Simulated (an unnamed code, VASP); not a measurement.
NaH in VASP and in the unnamed code

```
CELL_PARAMETERS angstrom
3.13731 0.00000 0.00000
0.00000 3.13731 0.00000
0.00000 0.00000 3.13731
ATOMIC_POSITIONS crystal
Na 0.00000 0.00000 0.00000
H 0.50000 0.50000 0.50000
```

Alike in both runs: task single point; functional PBE; k mesh 10 × 10 × 10; occupations gaussian, width 0.02 eV; no spin polarisation.

|  | VASP | unnamed code |
| --- | --- | --- |
| version | VASP 6.6.1 | unnamed code |
| potentials or method | VASP PAW PBE potentials, release 64 (Na_pv, H) | scalar-relativistic, plane waves, PAW |
| plane-wave cutoff (eV) | 520 | 420 |
| valence electrons in the cell | 8 | 10 |

|  | VASP | unnamed code | unnamed code less VASP |
| --- | --- | --- | --- |
| gap on the k mesh at the Fermi level (eV) | 1.04 | 1.04 | +0.002 |
| least direct gap on the mesh (eV) | 3.94 | 3.94 | +0.003 |
| pressure (GPa) | -3.0 | -3.0 | +0.05 |

With one functional, cell and mesh, what is left measures potentials, basis and numerics. The two sets of potentials don't hold the same shells in valence.

A k mesh can miss the band edges.

Time and hardware:

- unnamed code: 1.3 s of wall time on 1 thread (processor not recorded), started by `dft run input.yaml --threads 1 --pin off --max-ram 1331MiB --backend cpu --events-out ev --progress --plain --runs-dir out`.

Each run was timed once on a shared host, so it is rough. A time includes anything else that the run computed. The unnamed code was a development build.
